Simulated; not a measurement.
Structure: BaZnCO3F2 (P6_3/m) from a database structure, at its r2SCAN minimum. Space group P6_3/m (No. 176), hexagonal; a = 4.852 Å, c = 9.812 Å in the conventional setting, 12.50 Å³ an atom. Ba has 6 F at 2.84 Å and 6 O at 2.95 Å; Zn has 2 F at 2.00 Å and 3 O at 2.02 Å; C has 3 O at 1.28 Å; O has 1 C at 1.28 Å and 1 Zn at 2.02 Å and 2 Ba at 2.95 Å; F has 1 Zn at 2.00 Å and 3 Ba at 2.84 Å.

The questions ask for values computed with a plane-wave code on this geometry. No spin polarisation and no zero-point or thermal motion.

(1) Is there a gap with r2SCAN, and of what kind?

(2) Estimate the gap with HSE06 on 6×6×2.

(3) Estimate the gap with PBE0 on 6×6×2.

Results:

(1) The r2SCAN gap is indirect, 5.78 eV (k = (0.083, 1/4, 0.354) to Γ), below the direct gap of 5.79 eV at Γ. Least and direct gap differ so little that the kind isn't settled.

(2) The HSE06 gap is indirect, 7.15 eV (M to Γ), below the direct gap of 7.20 eV at Γ. The gap differs by +1.37 eV from r2SCAN's.

(3) With PBE0 the valence top lies at M and the conduction bottom at Γ, 7.90 eV higher; the smallest vertical gap, at Γ, is 7.95 eV. The gap differs by +2.12 eV from r2SCAN's.

Spin-orbit coupling is left out.

Where an edge lies off the special points, it is a point of the mesh or the k point where a search put PBE's edge or least direct gap, reused for the other functionals, whose own edges may lie a little apart.

Coordinates of k points refer to the reciprocal vectors of the primitive cell of the runs.

The meshes of the hybrids are coarse, so their gaps aren't converged to the digits shown.

PBE's own run along the path (5.10 eV) came before the search for the edges and missed one, so it isn't listed.

Wall time of the runs with 16 atoms in the input: PBE band structure, 3.4 s; r2SCAN single point, 3.5 s; r2SCAN relaxation, 9.8 s; PBE relaxation, 28 s; HSE06 single point, 2.1 min; PBE0 single point, 3 min. They ran on one NVIDIA H100 GPU, with 2 threads of AMD EPYC 7R13 (Zen 3). The times give a sense of scale, and aren't a controlled comparison. The hosts were shared, so the times are rough. The program was a development build.
